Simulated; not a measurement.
Clean, relaxed (100) surface of TiO₂, space group P4_2/mnm (No. 136) (top face towards +c; atoms held fixed, by place in the list: 1, 2, 3, 4, 5, 6, 7):

```
CELL_PARAMETERS angstrom
2.93899 0.00000 0.00000
0.00000 4.59125 0.00000
0.00000 0.00000 27.97824
ATOMIC_POSITIONS crystal
O 0.00000 0.30444 0.30381
Ti 0.50000 0.50000 0.33590
O 0.00000 0.69556 0.36799
O 0.50000 0.19556 0.38586
Ti 0.00000 0.00000 0.41795
O 0.50000 0.80444 0.45004
O 0.00000 0.30444 0.46791
Ti 0.50000 0.50605 0.49991
O 0.00000 0.69091 0.53214
O 0.50000 0.19182 0.55100
Ti 0.00000 0.01253 0.58308
O 0.50000 0.78655 0.61397
O 0.00000 0.26455 0.63486
Ti 0.50000 0.52329 0.66307
O 0.00000 0.62958 0.69821
```

Level of theory: DFT PBEsol, scalar-relativistic, plane waves, PAW. Settings: cutoff 420 eV, Γ-centred mesh 9×6×1 on the computed 15-atom cell, Gaussian smearing of 0.05 eV; no spin polarisation. The cell repeats along c with a dipole correction in the vacuum.

E_ads counts from the clean slab and the free adsorbate (spin-polarised where it has unpaired electrons); negative means bound. With the adsorbate the cell is lengthened along c to keep the vacuum.

(1) CO is put at the hollow (Ti-Ti) at (0.50, 0.02) site, one adsorbate per 13.5 Å². What structure does it relax to?

Each end is the local minimum or symmetric point that its start leads to.

Answers

(1) E_ads = -0.35 eV. Contacts: C–Ti 2.39 Å. Bonds within the adsorbate: C–O 1.13 Å.

```
CELL_PARAMETERS angstrom
2.93899 0.00000 0.00000
0.00000 4.59125 0.00000
0.00000 0.00000 31.12824
ATOMIC_POSITIONS crystal
O 0.00000 0.30444 0.27306
Ti 0.50000 0.50000 0.30191
O 0.00000 0.69556 0.33075
O 0.50000 0.19556 0.34681
Ti 0.00000 0.00000 0.37566
O 0.50000 0.80444 0.40450
O 0.00000 0.30444 0.42056
Ti 0.50000 0.50467 0.44935
O 0.00000 0.69208 0.47825
O 0.50000 0.19251 0.49510
Ti 0.00000 0.00979 0.52390
O 0.50000 0.78887 0.55170
O 0.00000 0.27229 0.57023
Ti 0.50000 0.51874 0.59629
O 0.00000 0.65442 0.62693
C 0.50000 0.19171 0.65585
O 0.50000 0.10795 0.69001
```

Wall time of the runs, where recorded: PBEsol cell relaxation (6 atoms), 35 s on one thread; PBEsol relaxation (4 runs, 2 to 17 atoms), 42 s to 14 min each on 1 to 2 threads. They ran on various Arm Neoverse and Intel Xeon processors (where recorded). Launch command of the longest: `dft run input.yaml --threads 2 --pin off --max-ram 5120MiB --backend cpu --events-out ev --progress --plain --runs-dir out`. Each time covers all that its run computed. Some hosts were shared with other jobs. The program was a development build.
